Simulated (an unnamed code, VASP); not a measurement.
**AgI in VASP and in the unnamed code**

```
CELL_PARAMETERS angstrom
0.00000 3.12509 3.12509
3.12509 0.00000 3.12509
3.12509 3.12509 0.00000
ATOMIC_POSITIONS crystal
I 0.50000 0.50000 0.50000
Ag 0.00000 0.00000 0.00000
```

Change from the starting cell: volume scaled by 1.04.

Alike in both runs: task single point; functional PBEsol; k mesh 8 × 8 × 8; occupations fermi-dirac, width 0.05 eV; no spin polarisation.

|  | VASP | unnamed code |
| --- | --- | --- |
| version | VASP 6.6.1 | unnamed code |
| potentials or method | VASP PAW PBE potentials, release 64 (I, Ag) | unnamed-code PAW |
| plane-wave cutoff (eV) | 520 | 420 |
| valence electrons in the cell | 18 | 36 |

|  | VASP | unnamed code | unnamed code less VASP |
| --- | --- | --- | --- |
| gap on the k mesh at the Fermi level (eV) | 0.73 | 0.73 | +0.001 |
| least direct gap on the mesh (eV) | 2.00 | 2.00 | +0.001 |
| pressure (GPa) | -4.3 | -4.3 | +0.03 |

The two sets of potentials don't hold the same shells in valence.

Caveats: spin-orbit coupling is left out, which moves the levels of the heavy elements; the PAW data sets were made with another functional, which shifts forces and pressure a little (VASP); the PAW data sets come from PBE, with cores solved anew for the run's functional, which leaves a small shift of forces and pressure (unnamed code). A k mesh can miss the band edges.

Cost of the runs:

|  | VASP | unnamed code |
| --- | --- | --- |
| wall time | not given | 0.84 s |
| run on | 1 core | 2 threads |
| processor | Intel Xeon Platinum 8488C (Sapphire Rapids) | Intel Xeon Platinum 8488C (Sapphire Rapids) |
| launch command | `mpirun -np 1 vasp_std > vasp.out` | `dft run input.yaml --threads 2 --pin off --max-ram 5632MiB --backend cpu --events-out ev --progress --plain --runs-dir out` |

Each time is that of a single run on a shared host, so it is rough. A time includes anything else that the run computed. The unnamed code was a development build. These times show the scale of the cost.
